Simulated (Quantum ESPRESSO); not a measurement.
# NdTe (Fm-3m) in Quantum ESPRESSO: reference runs

How does NdTe come out in PBE? The cell is run as given.

Program: Quantum ESPRESSO 7.5. These are calculated values, not measurements. Logs are shortened: lines on timing, memory, paths and dates and some standing lists are left out, and cuts for length are marked.

**1. The crystal as given**

It takes space group Fm-3m (No. 225, cubic). Conventional cell: a = 6.262 Å, b = 6.262 Å, c = 6.262 Å, α = 90.00°, β = 90.00°, γ = 90.00°. Nd (site symmetry m-3m) has 6 Te at 3.13 Å as nearest neighbours. Around Te (site symmetry m-3m) lie 6 Nd at 3.13 Å.

**2. Single point, PBE, collinear spin, ferromagnetic start**

File pw.in:

```
&CONTROL
  calculation = 'scf'
  prefix = 'pwscf'
  outdir = './tmp'
  pseudo_dir = './pseudo'
  tprnfor = .true.
  tstress = .true.
  disk_io = 'low'
/
&SYSTEM
  ibrav = 0
  nat = 2
  ntyp = 2
  ecutwfc = 55
  ecutrho = 440
  nbnd = 19
  occupations = 'smearing'
  smearing = 'fd'
  degauss = 0.00367493
  nspin = 2
  starting_magnetization(1) = 0.2143
  starting_magnetization(2) = 0
/
&ELECTRONS
  conv_thr = 4d-10
  electron_maxstep = 120
  mixing_beta = 0.3
/
ATOMIC_SPECIES
Nd   144.2420 Nd.paw.z_14.atompaw.wentzcovitch.v1.2.upf
Te   127.6000 Te_pbe_v1.uspp.F.UPF
CELL_PARAMETERS angstrom
   0.0000000000    3.1310000000    3.1310000000
   3.1310000000    0.0000000000    3.1310000000
   3.1310000000    3.1310000000    0.0000000000
ATOMIC_POSITIONS crystal
Nd     0.0000000000    0.0000000000    0.0000000000
Te     0.5000000000    0.5000000000    0.5000000000
K_POINTS automatic
7 7 7 0 0 0
```

File pp_density.in:

```
&INPUTPP
  prefix = 'pwscf'
  outdir = './tmp'
  filplot = 'density.dat'
  plot_num = 0
/
&PLOT
  nfile = 1
  filepp(1) = 'density.dat'
  iflag = 3
  output_format = 6
  fileout = 'density.cube'
/
```

File pp_potential.in:

```
&INPUTPP
  prefix = 'pwscf'
  outdir = './tmp'
  filplot = 'potential.dat'
  plot_num = 11
/
&PLOT
  nfile = 1
  filepp(1) = 'potential.dat'
  iflag = 3
  output_format = 6
  fileout = 'potential.cube'
/
```

File pp_spin.in:

```
&INPUTPP
  prefix = 'pwscf'
  outdir = './tmp'
  filplot = 'spin.dat'
  plot_num = 6
/
&PLOT
  nfile = 1
  filepp(1) = 'spin.dat'
  iflag = 3
  output_format = 6
  fileout = 'spin.cube'
/
```

Potentials or basis: SSSP 1.3 efficiency PBE.

The run is started by

```bash
> OMP_NUM_THREADS=1 pw.x -in pw.in > pw.out
> OMP_NUM_THREADS=1 pp.x -in pp_density.in > pp_density.out
> OMP_NUM_THREADS=1 pp.x -in pp_potential.in > pp_potential.out
> OMP_NUM_THREADS=1 pp.x -in pp_spin.in > pp_spin.out
```

pw.out:

```text
This program is part of the open-source Quantum ESPRESSO suite
     for quantum simulation of materials; please cite
         "P. Giannozzi et al., J. Phys.:Condens. Matter 21 395502 (2009);
         "P. Giannozzi et al., J. Phys.:Condens. Matter 29 465901 (2017);
         "P. Giannozzi et al., J. Chem. Phys. 152 154105 (2020);
     in publications or presentations arising from this work. More details at

     file Nd.paw.z_14.atompaw.wentzcovitch.v1.2.upf: wavefunction(s)  6S 0P 5D 0D 0F renormalized
     Message from routine setup:
     using ibrav=0 with symmetry is DISCOURAGED, use correct ibrav instead

     G-vector sticks info
     --------------------
     sticks:   dense  smooth     PW     G-vecs:    dense   smooth      PW
     Sum        2107    1069    313                64623    22995    3695

     Using Slab Decomposition

     bravais-lattice index     =            0
     lattice parameter (alat)  =       8.3675  a.u.
     unit-cell volume          =     414.2627 (a.u.)^3
     number of atoms/cell      =            2
     number of atomic types    =            2
     number of electrons       =        20.00
     number of Kohn-Sham states=           19
     kinetic-energy cutoff     =      55.0000  Ry
     charge density cutoff     =     440.0000  Ry
     scf convergence threshold =      4.0E-10
     mixing beta               =       0.3000
     number of iterations used =            8  plain     mixing
     Exchange-correlation= SLA  PW   PBE  PBE
                           (   1   4   3   4   0   0   0)

     celldm(1)=   8.367523  celldm(2)=   0.000000  celldm(3)=   0.000000
     celldm(4)=   0.000000  celldm(5)=   0.000000  celldm(6)=   0.000000

     crystal axes: (cart. coord. in units of alat)
               a(1) = (   0.000000   0.707107   0.707107 )
               a(2) = (   0.707107   0.000000   0.707107 )
               a(3) = (   0.707107   0.707107   0.000000 )

     reciprocal axes: (cart. coord. in units 2 pi/alat)
               b(1) = ( -0.707107  0.707107  0.707107 )
               b(2) = (  0.707107 -0.707107  0.707107 )
               b(3) = (  0.707107  0.707107 -0.707107 )

     PseudoPot. # 1 for Nd read from file:
     Nd.paw.z_14.atompaw.wentzcovitch.v1.2.upf
     Pseudo is Projector augmented-wave + core cor, Zval = 14.0
     Generated using ATOMPAW code
     Shape of augmentation charge: BESSEL
     Using radial grid of 1105 points,  8 beta functions with:
                l(1) =   0
                l(2) =   0
                l(3) =   1
                l(4) =   1
                l(5) =   2
                l(6) =   2
                l(7) =   3
                l(8) =   3
     Q(r) pseudized with 0 coefficients

     PseudoPot. # 2 for Te read from file:
     Te_pbe_v1.uspp.F.UPF
     Pseudo is Ultrasoft + core correction, Zval =  6.0
     Generated by new atomic code, or converted to UPF format
     Using radial grid of  891 points,  5 beta functions with:
                l(1) =   0
                l(2) =   0
                l(3) =   1
                l(4) =   1
                l(5) =   2
     Q(r) pseudized with  6 coefficients,  rinner =    1.800   1.800   1.800
                                                       1.800   1.800

     atomic species   valence    mass     pseudopotential
     Nd               14.00   144.24200     Nd( 1.00)
     Te                6.00   127.60000     Te( 1.00)

     Starting magnetic structure
     atomic species   magnetization
     Nd              0.214
     Te              0.000

     48 Sym. Ops., with inversion, found

   Cartesian axes

     site n.     atom                  positions (alat units)
         1        Nd     tau(   1) = (   0.0000000   0.0000000   0.0000000  )
         2        Te     tau(   2) = (   0.7071068   0.7071068   0.7071068  )

     number of k points=    20  Fermi-Dirac smearing, width (Ry)=  0.0037
                       cart. coord. in units 2pi/alat
        k(    1) = (   0.0000000   0.0000000   0.0000000), wk =   0.0029155
        k(    2) = (   0.1010153   0.1010153  -0.1010153), wk =   0.0233236
        k(    3) = (   0.2020305   0.2020305  -0.2020305), wk =   0.0233236
        k(    4) = (   0.3030458   0.3030458  -0.3030458), wk =   0.0233236
        k(    5) = (   0.2020305  -0.0000000   0.0000000), wk =   0.0174927
        k(    6) = (   0.3030458   0.1010153  -0.1010153), wk =   0.0699708
[... 12 lines left out ...]
        k(   19) = (  -0.1010153  -0.5050763   0.7071068), wk =   0.0699708
        k(   20) = (   0.0000000  -0.4040610   0.6060915), wk =   0.0699708

     Dense  grid:    64623 G-vectors     FFT dimensions: (  60,  60,  60)

     Smooth grid:    22995 G-vectors     FFT dimensions: (  40,  40,  40)

     Generating pointlists ...
     new r_m :   0.2917 (alat units)  2.4407 (a.u.) for type    1
     new r_m :   0.2917 (alat units)  2.4407 (a.u.) for type    2

     Initial potential from superposition of free atoms

     starting charge      19.9936, renormalised to      20.0000
     Starting wfcs are   36 randomized atomic wfcs

     Self-consistent Calculation

     iteration #  1     ecut=    55.00 Ry     beta= 0.30
     Davidson diagonalization with overlap
     ethr =  1.00E-02,  avg # of iterations =  2.1

     total energy              =    -563.84725235 Ry
     estimated scf accuracy    <       0.66749883 Ry

     total magnetization       =     4.00 Bohr mag/cell
     absolute magnetization    =     4.24 Bohr mag/cell
[... 35 lines left out ...]
     total energy              =    -564.09570096 Ry
     estimated scf accuracy    <       0.00160413 Ry

     total magnetization       =     3.71 Bohr mag/cell
     absolute magnetization    =     3.81 Bohr mag/cell

     iteration #  6     ecut=    55.00 Ry     beta= 0.30
     Davidson diagonalization with overlap
     c_bands:  1 eigenvalues not converged
     ethr =  8.02E-06,  avg # of iterations =  8.4

     total energy              =    -564.09700336 Ry
     estimated scf accuracy    <       0.00131204 Ry

     total magnetization       =     3.72 Bohr mag/cell
     absolute magnetization    =     3.82 Bohr mag/cell

     iteration #  7     ecut=    55.00 Ry     beta= 0.30
     Davidson diagonalization with overlap
     ethr =  6.56E-06,  avg # of iterations =  1.8
[... 161 lines left out ...]
     total energy              =    -564.09269676 Ry
     estimated scf accuracy    <          9.4E-10 Ry

     total magnetization       =     3.72 Bohr mag/cell
     absolute magnetization    =     3.82 Bohr mag/cell

     iteration # 24     ecut=    55.00 Ry     beta= 0.30
     Davidson diagonalization with overlap
     c_bands:  1 eigenvalues not converged
     ethr =  4.70E-12,  avg # of iterations =  2.5

     total energy              =    -564.09269676 Ry
     estimated scf accuracy    <          1.5E-09 Ry

     total magnetization       =     3.72 Bohr mag/cell
     absolute magnetization    =     3.82 Bohr mag/cell

     iteration # 25     ecut=    55.00 Ry     beta= 0.30
     Davidson diagonalization with overlap
     ethr =  4.70E-12,  avg # of iterations =  2.2

     Magnetic moment per site  (integrated on atomic sphere of radius R)
     atom   1 (R=0.292)  charge= 11.6844  magn=  3.4626
     atom   2 (R=0.292)  charge=  4.4255  magn= -0.0466

     End of self-consistent calculation

 ------ SPIN UP ------------

          k = 0.0000 0.0000 0.0000 (  2837 PWs)   bands (ev):

   -26.9209  -8.1557  -8.1557  -8.1557  -1.5944   8.6445   8.6445   8.6445
    10.5362  10.8065  10.8065  10.8065  10.9778  10.9778  10.9778  11.3435
    11.3435  11.3435  11.6970

          k = 0.1010 0.1010-0.1010 (  2818 PWs)   bands (ev):

   -26.9181  -8.2279  -8.1590  -8.1590  -1.3913   7.7850   8.2280   8.2280
    10.4396  10.7015  10.7015  10.7792  10.8076  10.8633  10.8633  11.4410
    11.4410  11.6441  12.8896
[... 79 lines left out ...]
          k =-0.0000-0.6061 0.6061 (  2858 PWs)   bands (ev):

   -26.9013  -8.3795  -8.2847  -8.2407  -0.9574   6.9674   7.4767   7.9127
     9.7422  10.6349  10.6720  10.6929  10.6944  10.7289  10.9331  11.1072
    13.4290  14.1054  14.2004

          k = 0.4041 0.2020 0.0000 (  2857 PWs)   bands (ev):

   -26.9075  -8.3793  -8.2373  -8.1878  -0.8297   6.2194   7.4671   7.7107
    10.2772  10.6342  10.6614  10.6857  10.7193  10.7399  10.8417  11.4815
    12.9152  13.5344  13.6658

          k =-0.2020-0.4041 0.6061 (  2854 PWs)   bands (ev):

   -26.9037  -8.4183  -8.2633  -8.2063  -0.6678   6.1065   7.1832   7.3518
    10.4584  10.5856  10.6555  10.6830  10.7020  10.7339  10.8165  12.0604
    13.0451  13.6773  14.3062
[... 7 lines left out ...]
          k = 0.0000-0.4041 0.6061 (  2841 PWs)   bands (ev):

   -26.9017  -8.3441  -8.3321  -8.2428  -0.7661   6.6433   7.1212   7.3482
    10.4464  10.5603  10.6733  10.6841  10.6961  10.7295  10.8271  11.9485
    12.8563  13.7092  14.2206

 ------ SPIN DOWN ----------

          k = 0.0000 0.0000 0.0000 (  2837 PWs)   bands (ev):

   -25.2921  -6.9069  -6.9069  -6.9069  -1.5554   8.8846   8.8846   8.8846
    11.5151  11.5151  11.5151  12.2311  12.2311  12.7140  13.1339  13.1351
    13.1351  13.1351  13.6025

          k = 0.1010 0.1010-0.1010 (  2818 PWs)   bands (ev):

   -25.2887  -7.0008  -6.9103  -6.9103  -1.3380   7.9889   8.4193   8.4193
    11.5721  11.7951  11.7951  12.7038  12.7038  12.8754  13.1369  13.1716
    13.1716  13.4599  13.9393
[... 79 lines left out ...]
          k =-0.0000-0.6061 0.6061 (  2858 PWs)   bands (ev):

   -25.2686  -7.1691  -7.0631  -7.0060  -0.9573   7.2045   7.6854   8.0837
    10.3181  12.9096  12.9806  13.0267  13.0483  13.0757  13.1646  13.3439
    14.1168  14.5559  14.8906

          k = 0.4041 0.2020 0.0000 (  2857 PWs)   bands (ev):

   -25.2760  -7.1887  -7.0025  -6.9429  -0.7756   6.4239   7.6231   7.9252
    11.2148  12.7994  12.8097  12.8690  13.0529  13.0619  13.1348  13.3694
    13.7273  14.3579  14.3933

          k =-0.2020-0.4041 0.6061 (  2854 PWs)   bands (ev):

   -25.2715  -7.2347  -7.0325  -6.9654  -0.6230   6.3292   7.3606   7.5378
    11.8717  12.6117  12.8847  12.9946  13.0818  13.0852  13.1110  13.5112
    13.9003  14.3993  14.9936
[... 7 lines left out ...]
          k = 0.0000-0.4041 0.6061 (  2841 PWs)   bands (ev):

   -25.2690  -7.1389  -7.1136  -7.0110  -0.7429   6.8406   7.3539   7.5346
    11.7561  12.4537  12.9697  12.9986  13.0710  13.0784  13.0986  13.4745
    13.8601  14.3357  14.9972

     the Fermi energy is    10.7012 ev

!    total energy              =    -564.09269676 Ry
     estimated scf accuracy    <          4.6E-11 Ry
     smearing contrib. (-TS)   =      -0.01197290 Ry
     internal energy E=F+TS    =    -564.08072386 Ry

     The total energy is F=E-TS. E is the sum of the following terms:
     one-electron contribution =     -29.16613301 Ry
     hartree contribution      =      29.02886715 Ry
     xc contribution           =     -28.87207516 Ry
     ewald contribution        =    -105.35909192 Ry
     one-center paw contrib.   =    -429.71229093 Ry

     total magnetization       =     3.72 Bohr mag/cell
     absolute magnetization    =     3.82 Bohr mag/cell

     convergence has been achieved in  25 iterations

     Forces acting on atoms (cartesian axes, Ry/au):

     atom    1 type  1   force =    -0.00000000   -0.00000000    0.00000000
     atom    2 type  2   force =     0.00000000    0.00000000    0.00000000

     Total force =     0.000000     Total SCF correction =     0.000000

     Computing stress (Cartesian axis) and pressure

          total   stress  (Ry/bohr**3)                   (kbar)     P=       37.22
   0.00025302   0.00000000   0.00000000           37.22        0.00        0.00
   0.00000000   0.00025302   0.00000000            0.00       37.22        0.00
   0.00000000   0.00000000   0.00025302            0.00        0.00       37.22

=------------------------------------------------------------------------------=
   JOB DONE.
=------------------------------------------------------------------------------=
```

Run time: 3.6 min. Hardware: 1 thread of Arm Neoverse V1, shared host; peak memory 0.69 GiB.

Results:

| Item | Value |
| --- | --- |
| Free energy | -7674.8721 eV |
| Pressure | 3.7 GPa |
| Band gap on the k mesh | none (metal or under the smearing width) |
| Net moment | 3.72 μB per cell |
| Absolute moment | 3.82 μB per cell |
| Site moments | Nd +3.46; Te -0.05 μB |
| Valence electrons inside the program's atomic spheres | Nd 11.68; Te 4.43 |

Levels at points of the mesh, in eV from the Fermi level:
Spin up:
```
           k point  band 10  band 11  band 12  band 13  band 14  band 15
(0.00, 0.00, 0.00)     0.11     0.11     0.11     0.28     0.28     0.28
```
Spin down:
```
           k point  band 5  band 6  band 7  band 8  band 9  band 10  band 11  band 12
(0.00, 0.00, 0.00)  -12.26   -1.82   -1.82   -1.82    0.81     0.81     0.81     1.53
```

Caveat: the magnetic or orbital state may not be the lowest; spin-orbit coupling is left out, which moves the levels of the heavy elements; without U or exact exchange the f levels are misplaced, which can close gaps and shift moments and volumes.
